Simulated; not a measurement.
The cell is COD entry 1523124, as deposited and not checked against the literature; nothing was relaxed.

A run of the program printed the following.

```
Ti: projections on atomic orbitals take those of the free atom 1s2 2s2 2p6 3s2 3p6 3d2 4s2, of charge +0.00 (hamiltonian.pseudopotentials.projection_atoms)
Rh: projections on atomic orbitals take those of the free atom 1s2 2s2 2p6 3s2 3p6 3d10 4s2 4p6 4d8 5s1, of charge +0.00 (hamiltonian.pseudopotentials.projection_atoms)
LAPW: plane waves up to 8.320 Å⁻¹, error target 1.0e-3 eV per atom; small_component_spin mean_spin; Ti in spheres of 1.322 Å, 12 of its electrons in bands, Dirac shells []; Rh in spheres of 1.374 Å, 27 of its electrons in bands, Dirac shells []
Engine: dft
Pseudopotentials: kind: all_electron
Pseudopotential: Ti, LAPW, valence charge 12, Koelling and Harmon's equation, gaussian nucleus
Pseudopotential: Rh, LAPW, valence charge 27, Koelling and Harmon's equation, gaussian nucleus
Functional definition: PBE
  parameter kappa = 0.804
  parameter beta = 0.06672455060314922
  exchange = pbe_x(kappa = kappa, mu = beta*pi^2/3)
  correlation = pbe_c(beta = beta)
Crystal: 2 atoms, lattice volume = 29.909 Å³
Basis set: ecut = 263.7629969904857 eV, 277 PW (Γ), exchange–correlation at level 2
Bands: 24, of which v1, the nominal top of the filled ones, is band 20 counted from 1 (19 counted from 0)
Symmetry: 16 space group operations
Space group: P4/mmm (ITA 123), of the structure as read, at distance tolerance 3.1e-5 Å
k-points: 126 of 1210
Non-local potential: Ti, projectors of the file, none
Non-local potential: Rh, projectors of the file, none
Initial density: superposition of atomic densities (chi_scale 0.1, normalization cell, long waves kept (reshape's long-wave potential 0.00 eV rms))
Initial wavefunctions: plane waves of lowest kinetic energy (no species holds an atomic orbital)
Functional: x = pbe(κ = 0.804, μ = 0.2195149727645171), c = pbe(β = 0.06672455060314922)
iter 1 solved again at ethr=2.28e-3 eV; its pass at ethr=1.00e-1 eV (dr2=8.89e-1 eV) is discarded
SCF iter   1: F=—  HF=-153423.116826 eV  |F-HF|=—  |Δ(HF+E_count)|=         —  Δρ=5.11e-2  dr2=8.91e-1  ethr=2.28e-3  ⟨swp⟩=2.0  Hψ=20417  notcnv=0
preconditioner: auto → Kerker (q_TF=auto, 2.852 Å⁻¹)  [metal: Δε(μ)=0.033 eV  Ē_g=4.748 eV  σ=0.050 eV  W_gap=0.16  n_scr=14 (ndim 8)  ℏωp=24.5 eV  f_vac=0.000  D(μ)=1.90/eV (n_scr^D=18)]
SCF iter   2: F=—  HF=-153424.060944 eV  |F-HF|=—  |Δ(HF+E_count)|=   9.44e-1  Δρ=8.76e-2  dr2=4.28e0  ethr=2.28e-3  ⟨swp⟩=2.5  Hψ=9040  notcnv=0  recentre
iter 3 solved again at ethr=2.17e-4 eV; its pass at ethr=2.28e-3 eV (dr2=8.47e-2 eV) is discarded
SCF iter   3: F=—  HF=-153422.209854 eV  |F-HF|=—  |Δ(HF+E_count)|=    1.85e0  Δρ=1.89e-2  dr2=8.48e-2  ethr=2.17e-4  ⟨swp⟩=2.0  Hψ=15315  notcnv=0
SCF iter   4: F=—  HF=-153422.119292 eV  |F-HF|=—  |Δ(HF+E_count)|=   9.06e-2  Δρ=7.27e-3  dr2=1.74e-2  ethr=2.17e-4  ⟨swp⟩=2.0  Hψ=9541  notcnv=0
SCF iter   5: F=—  HF=-153422.118315 eV  |F-HF|=—  |Δ(HF+E_count)|=         —  Δρ=2.67e-3  dr2=2.05e-3  ethr=4.45e-5  ⟨swp⟩=2.0  Hψ=9113  notcnv=0
the basis was enlarged: its passes take 243.3 KiB over the memory plan, 1 of 1 planned eigensolver slots
SCF iter   6: F=—  HF=-153422.118305 eV  |F-HF|=—  |Δ(HF+E_count)|=   9.34e-6  Δρ=1.07e-3  dr2=5.99e-4  ethr=5.27e-6  ⟨swp⟩=2.0  Hψ=9113  notcnv=0
SCF iter   7: F=—  HF=-153422.118197 eV  |F-HF|=—  |Δ(HF+E_count)|=   1.08e-4  Δρ=2.14e-4  dr2=9.93e-6  ethr=1.54e-6  ⟨swp⟩=2.0  Hψ=9113  notcnv=0
SCF iter   8: F=—  HF=-153422.118193 eV  |F-HF|=—  |Δ(HF+E_count)|=   4.22e-6  Δρ=9.17e-5  dr2=2.04e-6  ethr=2.55e-8  ⟨swp⟩=2.0  Hψ=9113  notcnv=0
SCF iter   9: F=—  HF=-153422.118193 eV  |F-HF|=—  |Δ(HF+E_count)|=   1.23e-7  Δρ=8.31e-5  dr2=4.04e-6  ethr=5.23e-9  ⟨swp⟩=2.0  Hψ=9113  notcnv=0
SCF iter  10: F=—  HF=-153422.118192 eV  |F-HF|=—  |Δ(HF+E_count)|=   3.24e-7  Δρ=5.90e-5  dr2=2.07e-6  ethr=5.23e-9  ⟨swp⟩=2.0  Hψ=9113  notcnv=0
SCF iter  11: F=—  HF=-153422.118192 eV  |F-HF|=—  |Δ(HF+E_count)|=   5.12e-7  Δρ=2.03e-5  dr2=2.48e-7  ethr=5.23e-9  ⟨swp⟩=2.0  Hψ=9113  notcnv=0
SCF iter  12: F=-153422.118192 eV  HF=-153422.118192 eV  |F-HF|=2.88e-9  |Δ(HF+E_count)|=   5.80e-8  Δρ=2.31e-6  dr2=2.92e-9  ethr=6.36e-10  ⟨swp⟩=2.0  Hψ=9113  notcnv=0
SCF 1 converged in 12 iterations: F = -153422.118192 eV  dr2 = 2.92e-9
NSCF: frozen V_eff on 65 k-points
SCF converged after 12 iterations
Free energy (F): -153422.118192 eV
Harris-Foulkes:  -153422.118192 eV  (|F-HF|=2.88e-9)
Internal energy: -153422.099291 eV  (E = F + TS)
E sigma→0 (E₀):  -153422.108741 eV
Entropy (-TS):   -0.018901 eV (-9.450 meV/atom)
Fermi energy:    19.719662 eV
--- Per-component energies (eV) ---
  E_band       = -2996.637242
  E_kinetic    = 159079.132584
  E_xc         = -4929.167850
  E_electrostatic = -307572.064025  (all electrons and nuclei)
  E_smearing   = -0.018901  (= −TS)
  E_closure    = 0.000000  (closes the sum)
  E_atoms      = -153406.647636  (free atoms, spherical and without spin; not in F)
  Σ components = -153422.118192   (vs F -153422.118192, Δ=0.00e0)
  Basis errors (estimates in eV, not in F): energy 2.1e-4 per atom: plane waves 1.6e-4 (8.4e-5 summed), levels above the bands 1.4e-22, relativity 3.2e-8, radial functions 4.2e-5, core shells 3.4e-7; eigenvalues (radial functions only) 2.2e-6; not estimated: angular momenta, meshes, grids; target (lapw.basis_error) 1.0e-3; muffin-tin radii Ti 1.322 Å, Rh 1.374 Å
--- Forces (eV/Å), atoms counted from 1 ---
  atom   1  Ti     0.00000000     0.00000000     0.00000000
  atom   2  Rh     0.00000000     0.00000000     0.00000000
  max |Σ_I F_I| component: 1.77e-30 eV/Å
--- Stress (GPa, compression-positive) ---
       -0.323767       0.000000       0.000000
        0.000000      -0.323767       0.000000
        0.000000       0.000000       2.222588
  P = ⅓ Tr σ = 0.5250 GPa (5.250 kbar)
--- Band table (eV; the first three rows and the last of 126) ---
  k-point 0: bands = ["-277.2850", "-277.2791", "-277.2681", "-277.2681", "-277.2443", "-59.1397", "-37.7453", "-27.0063", "-26.9812", "-26.9812", "-13.9464", "-13.8434", "-13.8434", "12.3002", "14.5332", "14.6581", "17.2818", "17.2818", "17.9488", "20.0323", "20.9288", "22.2213", "22.3190", "22.3190"]
  k-point 1: bands = ["-277.2850", "-277.2791", "-277.2681", "-277.2681", "-277.2443", "-59.1395", "-37.7450", "-27.0089", "-26.9808", "-26.9808", "-13.9572", "-13.8436", "-13.8436", "12.4668", "14.6317", "14.7252", "17.2924", "17.2924", "17.9824", "19.9011", "20.9028", "22.1011", "22.1011", "22.1659"]
  k-point 2: bands = ["-277.2850", "-277.2791", "-277.2681", "-277.2681", "-277.2443", "-59.1390", "-37.7442", "-27.0154", "-26.9797", "-26.9797", "-13.9854", "-13.8444", "-13.8444", "12.9438", "14.9034", "14.9160", "17.3253", "17.3253", "18.0745", "19.5464", "20.7860", "21.5909", "21.5909", "22.0171"]
  k-point 125: bands = ["-277.2850", "-277.2791", "-277.2681", "-277.2681", "-277.2443", "-59.1193", "-37.6813", "-27.0944", "-27.0941", "-27.0147", "-14.0891", "-14.0884", "-13.9969", "15.4914", "15.8360", "15.8831", "17.7500", "17.9976", "18.0710", "18.7102", "19.4460", "21.9156", "22.4349", "27.6358"]
--- Löwdin populations: 2 sites ---
  site symbol       q [e]
     0     Ti     21.6333
     1     Rh     45.1510
  spilling = 0.003220 (of n_electrons = 67.000000)
```

The cell and starting positions:

```
CELL_PARAMETERS angstrom
2.98800 0.00000 0.00000
0.00000 2.98800 0.00000
0.00000 0.00000 3.35000
ATOMIC_POSITIONS crystal
Ti 0.50000 0.50000 0.50000
Rh 0.00000 0.00000 0.00000
```

Parts of the input that the log doesn't repeat:

```yaml
  band_path:
    path:
      - [0.0, 0.0, 0.0]
      - [0.0, 0.5, 0.0]
      - [0.5, 0.5, 0.0]
      - [0.0, 0.0, 0.0]
      - [0.0, 0.0, 0.5]
      - [0.0, 0.5, 0.5]
      - [0.5, 0.5, 0.5]
      - [0.0, 0.0, 0.5]
      - [0.0, 0.5, 0.0]
    npoints: 8
output:
  forces: true
  stress: true
  eigenvalues: true
  populations: true
  dos: { projected: true, de: 0.2, e_range: [-14, 8] }
```

(1) Write the input that produced this log.

Results:

(1) 
```yaml
crystal:
  lattice:
    - [2.988, 0.0, 0.0]
    - [0.0, 2.988, 0.0]
    - [0.0, 0.0, 3.35]
  atoms:
    - { symbol: Ti, position: [0.5, 0.5, 0.5] }
    - { symbol: Rh, position: [0.0, 0.0, 0.0] }
kpoints:
  mp_grid: { grid: [11, 11, 10] }
  band_path:
    path:
      - [0.0, 0.0, 0.0]
      - [0.0, 0.5, 0.0]
      - [0.5, 0.5, 0.0]
      - [0.0, 0.0, 0.0]
      - [0.0, 0.0, 0.5]
      - [0.0, 0.5, 0.5]
      - [0.5, 0.5, 0.5]
      - [0.0, 0.0, 0.5]
      - [0.0, 0.5, 0.0]
    npoints: 8
scf:
  occupations: { method: fermi_dirac, width: 0.05 }
hamiltonian:
  xc: pbe
  pseudopotentials: { kind: all_electron, lapw: { basis_error: 0.001 } }
output:
  forces: true
  stress: true
  eigenvalues: true
  populations: true
  dos: { projected: true, de: 0.2, e_range: [-14, 8] }
```
This is the input that was run; digits and keys that the log doesn't show could differ in an equivalent one.

Cost: the run behind this (2 atoms in its input) took 27 s of wall time on one thread (processor not recorded). The program was a development build.
